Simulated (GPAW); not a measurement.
# MoP (P-6m2) in GPAW: notebook, part 2 of 2

GPAW 26.7.0. Earlier steps stand in the parts before.

## 3. Electron localisation function, RPBE

The input, run.py:

```python
from ase.dft.bandgap import bandgap
from ase.io import read, write
from ase.units import Bohr, GPa
from gpaw import GPAW, PW
from gpaw.elf import elf_from_dft_calculation

atoms = read('POSCAR')

calc = GPAW(mode=PW(410),
            xc='RPBE',
            kpts={'size': (6, 6, 5), 'gamma': True},
            occupations={'name': 'fermi-dirac', 'width': 0.01},
            nbands=20,
            convergence={'density': 1e-05, 'energy': 1e-05},
            mixer={'backend': 'pulay', 'beta': 0.25, 'nmaxold': 5, 'weight': 1.0},
            eigensolver={'name': 'davidson', 'niter': 4},
            maxiter=150,
            txt='gpaw.txt')
atoms.calc = calc
energy = atoms.get_potential_energy()
forces = atoms.get_forces()
stress = atoms.get_stress()
calc.write('gs.gpw')
write('result.traj', atoms)
print(f'Energy: {energy:.6f} eV')
print('Forces (eV/A):')
print(forces.round(4))
print('Stress (GPa):', (stress / GPa).round(3))
print('Fermi level:', round(calc.get_fermi_level(), 4), 'eV')
print(f'Gap: {bandgap(calc)[0]:.4f} eV, direct: {bandgap(calc, direct=True)[0]:.4f} eV')

# fields on the real-space grid
write('density.cube', atoms, data=calc.get_pseudo_density() * Bohr**3)
write('potential.cube', atoms, data=calc.get_electrostatic_potential())
write('elf.cube', atoms, data=elf_from_dft_calculation(calc).data)
```

The input, POSCAR:

```
MoP
1.0
    3.2230000000      0.0000000000      0.0000000000
   -1.6115000000      2.7911998764      0.0000000000
    0.0000000000      0.0000000000      3.1910000000
Mo P
1 1
Direct
    0.0000000000      0.0000000000      0.0000000000
    0.3333333333      0.6666666667      0.5000000000
```

Potentials or basis: the program's PAW data sets (release 1.2.1) made for this functional, pw.

Launch:

```bash
OMP_NUM_THREADS=1 python run.py
```

gpaw.txt:

```text
__  _  _
 | _ |_)|_||  |
 |__||  | ||/\| - 26.7.0

Input parameters:
  mode=PW(ecut=410.0),
  convergence={'density': 1e-05, 'energy': 1e-05},
  eigensolver=Davidson(niter=4),
  kpts=MonkhorstPack(size=(6, 6, 5), gamma=True),
  maxiter=150,
  mixer=Pulay(name='pulay', nmaxold=5, beta=0.25, weight=1.0, sigma=0.015, g_ss=None),
  nbands=20,
  occupations=Occupations(name='fermi-dirac', width=0.01),
  xc=XC(name='RPBE')

Diagonalizing LCAO Hamiltonian
Converting LCAO to pw mode

         P

       Mo

Atoms  # Å, Bohr magnetons
|   | symbol |         x |        y |        z |    initial magnetic moments |
|---|--------|-----------|----------|----------|-----------------------------|
| 0 |     Mo |  0.000000 | 0.000000 | 0.000000 | ( 0.0000,  0.0000,  0.0000) |
| 1 |      P | -0.000000 | 1.860800 | 1.595500 | ( 0.0000,  0.0000,  0.0000) |

Unit cell  # Å
| periodic |         x |        y |        z |  lengths |     angles |
|----------|-----------|----------|----------|----------|------------|
|      yes |  3.223000 | 0.000000 | 0.000000 | 3.223000 |  90.000000 |
|      yes | -1.611500 | 2.791200 | 0.000000 | 3.223000 |  90.000000 |
|      yes |  0.000000 | 0.000000 | 3.191000 | 3.191000 | 120.000000 |

Number of symmetries: 12
Symmetry operations  # r_c * U_cc + t_c -> r_c
|    | kind |            matrix            |
|----|------|------------------------------|
|  0 |  σ   |  1, 1, 0,  0,-1, 0,  0, 0, 1 |
|  1 |  C2  |  1, 1, 0,  0,-1, 0,  0, 0,-1 |
|  2 |  E   |  1, 0, 0,  0, 1, 0,  0, 0, 1 |
|  3 |  σ   |  1, 0, 0,  0, 1, 0,  0, 0,-1 |
|  4 |  C3  |  0, 1, 0, -1,-1, 0,  0, 0, 1 |
|  5 |  S3  |  0, 1, 0, -1,-1, 0,  0, 0,-1 |
|  6 |  σ   |  0,-1, 0, -1, 0, 0,  0, 0, 1 |
|  7 |  C2  |  0,-1, 0, -1, 0, 0,  0, 0,-1 |
|  8 |  σ   | -1, 0, 0,  1, 1, 0,  0, 0, 1 |
|  9 |  C2  | -1, 0, 0,  1, 1, 0,  0, 0,-1 |
| 10 |  C3  | -1,-1, 0,  1, 0, 0,  0, 0, 1 |
| 11 |  S3  | -1,-1, 0,  1, 0, 0,  0, 0,-1 |

BZ-sampling:
  Number of BZ points: 180
  Number of IBZ points: 21

  Monkhorst-Pack size: [6, 6, 5]
  Monkhorst-Pack shift: [0.08333333333333333, 0.08333333333333333, 0.0]

K-points  # in reciprocal-cell coordinates
|     |                                coordinates |     weight |
|-----|--------------------------------------------|------------|
|   0 | (  0.00000000,   0.00000000,   0.00000000) | 0.00555556 |
|   1 | (  0.00000000,   0.00000000,   0.20000000) | 0.01111111 |
|   2 | (  0.00000000,   0.00000000,   0.40000000) | 0.01111111 |
|   3 | (  0.16666667,   0.00000000,   0.00000000) | 0.03333333 |
|   4 | (  0.16666667,   0.00000000,   0.20000000) | 0.06666667 |
|   5 | (  0.16666667,   0.00000000,   0.40000000) | 0.06666667 |
|   6 | (  0.33333333,  -0.16666667,   0.00000000) | 0.03333333 |
|   7 | (  0.33333333,  -0.16666667,   0.20000000) | 0.06666667 |
|   8 | (  0.33333333,  -0.16666667,   0.40000000) | 0.06666667 |
|   9 | (  0.33333333,   0.00000000,   0.00000000) | 0.03333333 |
| ... |                                            |            |
|  20 | (  0.50000000,   0.50000000,   0.40000000) | 0.03333333 |

Plane wave coefficients: 555
Cutoff: 410.0 eV

Spin-components: 1 (collinear spins)
Bands:           20
Projectors:      11
Spin-degeneracy: 2
Datatype:        complex128

Parallelization:
  kpt:    1
  domain: 1
  band:   1

Density:
  Valence electrons: 19.0
  Components: 1
  Grid points: [16 16 15]
  Charge: 0.0  # |e|

Potential:
  Grid points: [16 16 15]

species:
  Mo:
    name:    Molybdenum
    Z:       42.0
    valence: 14
    core:    28
    charge:  0.0  # [|e|]
    compensation charges:
      type: gauss
      rc: 0.38  # [Å]
      lmax: 2
    cutoffs:
      filter: 2.16  # [Å]
      core: 1.42  # [Å]
    projectors
    | kind |    occ | energy [eV] | rcut [Å] |
    |------|--------|-------------|----------|
    |   4s |  2.000 |     -64.254 |    1.238 |
    |   5s |  1.000 |      -3.985 |    1.238 |
    |   4p |  6.000 |     -38.450 |    1.296 |
    |   5p |  0.000 |      -1.035 |    1.296 |
    |   4d |  5.000 |      -3.699 |    1.296 |
    |    d |        |      23.512 |    1.296 |

    Using partial waves for Mo as LCAO basis

  P:
    name:    Phosphorus
    Z:       15.0
    valence: 5
    core:    10
    charge:  0.0  # [|e|]
    compensation charges:
      type: gauss
      rc: 0.30  # [Å]
      lmax: 2
    cutoffs:
      filter: 1.69  # [Å]
      core: 1.81  # [Å]
    projectors
    | kind |    occ | energy [eV] | rcut [Å] |
    |------|--------|-------------|----------|
    |   3s |  2.000 |     -13.955 |    0.953 |
    |   3p |  3.000 |      -5.495 |    0.953 |
    |    s |        |      13.257 |    0.953 |
    |    p |        |      21.717 |    0.953 |
    |    d |        |       0.000 |    0.953 |

    Using partial waves for P as LCAO basis

Reference energy: -119448.153283  # eV

eigensolver:
  Davidson
  Converge bands: occupied
  niter=4

density mixing:
  Pulay-Mixer
  Linear mixing parameters: 0.25
  Old densities: 5
  No metric

occupation numbers:
  Fermi-Dirac:
    width: 0.0100  # eV

poisson solver:
  ecut: 3280.0  # eV

xc functional:
  name: RPBE with 2 nearest neighbor stencil

convergence criteria:
- Maximum integral of absolute [dens]ity change: 1e-05 electrons / valence electron
- Maximum [total energy] change in last 3 cyles: 1e-05 eV / valence electron
- Maximum integral of absolute [eigenst]ate change: 4e-08 eV^2 / valence electron
maximum number of iterations: 150

SCF iterations
|iter     | |      energy | eigst |  dens |
|---------|-|-------------|-------|-------|
|iter:   1| |  -18.127695 | -0.69 |       |
|iter:   2| |  -16.971832 | -2.82 | -0.98 |
|iter:   3| |  -16.933671 | -4.26 | -1.38 |
|iter:   4| |  -16.937153 | -3.83 | -1.63 |
|iter:   5| |  -16.939312 | -4.71 | -2.22 |
|iter:   6| |  -16.936836 | -5.84 | -2.37 |
|iter:   7| |  -16.936834 | -7.64c| -3.38 |
|iter:   8| |  -16.936833c| -8.13c| -3.78 |
|iter:   9| |  -16.936833c|-10.02c| -4.40 |
|iter:  10| |  -16.936833c| -9.40c| -4.60 |
|iter:  11| |  -16.936833c|-10.40c| -4.85 |
|iter:  12| |  -16.936833c|-11.54c| -5.20c|

Converged in 12 steps
Energy contributions relative to reference atoms: (reference = -119448.153283)

Energy contributions:
  Kinetic:          -3.638450
  Coulomb:           0.217160
  Zero:             -0.336601
  External:          0.000000
  Xc:              -13.178434
  Entropy:          -0.001019
  Spinorbit:         0.000000
  ----------------------------
  Free energy:     -16.937342
  Extrapolated:    -16.936833

dipole moment: (-7.876817, -9.316901, -11.887867)  # |e|*Ang

Fermi level: 12.499
Eigenvalues  # (at kpt = [0.000, 0.000, 0.000])
| band index |      eig [eV] | occ [0-2] |
|------------|---------------|-----------|
|          0 |       -48.757 |     2.000 |
|          1 |       -22.955 |     2.000 |
|          2 |       -22.732 |     2.000 |
|          3 |       -22.732 |     2.000 |
|          4 |        -1.384 |     2.000 |
|          5 |         8.384 |     2.000 |
[... 9 lines left out ...]
|         15 |        21.454 |     0.000 |
|         16 |        21.539 |     0.000 |
|        ... |               |           |
|         19 |        31.011 |     0.000 |

No gap
No difference between direct/indirect transitions

Forces  # eV/Ang
|       x |       y |       z |
|---------|---------|---------|
| 0.00000 | 0.00000 | 0.00000 |  # Mo   0
| 0.00000 | 0.00000 | 0.00000 |  # P    1

Stress tensor  # eV/Ang^3
|         x |         y |         z |
|-----------|-----------|-----------|
| -0.036676 |  0.000000 |  0.000000 |
|  0.000000 | -0.036676 |  0.000000 |
|  0.000000 |  0.000000 | -0.034250 |

# Writing to gs.gpw (mode='')
```

stdout:

```text
Energy: -16.936833 eV
Forces (eV/A):
[[0. 0. 0.]
 [0. 0. 0.]]
Stress (GPa): [-5.876 -5.876 -5.487  0.     0.     0.   ]
Fermi level: 12.499 eV
Gap: 0.0000 eV, direct: 0.0000 eV
```

Hardware: 1 thread of Arm Neoverse V2, shared host.

The run converged, but some of its settings lie outside the range that counts as converged, so its numbers aren't taken as properties of the crystal.

What came out:

```
Free energy            : -16.9373 eV
Pressure               : 5.7 GPa
Band gap on the k mesh : none (metal or under the smearing width)
```

Caveat: the k mesh is coarse (spacing up to 0.39 Å⁻¹), so the values aren't converged; the cutoff is short for stress and forces, so pressures can be off by a GPa or more.
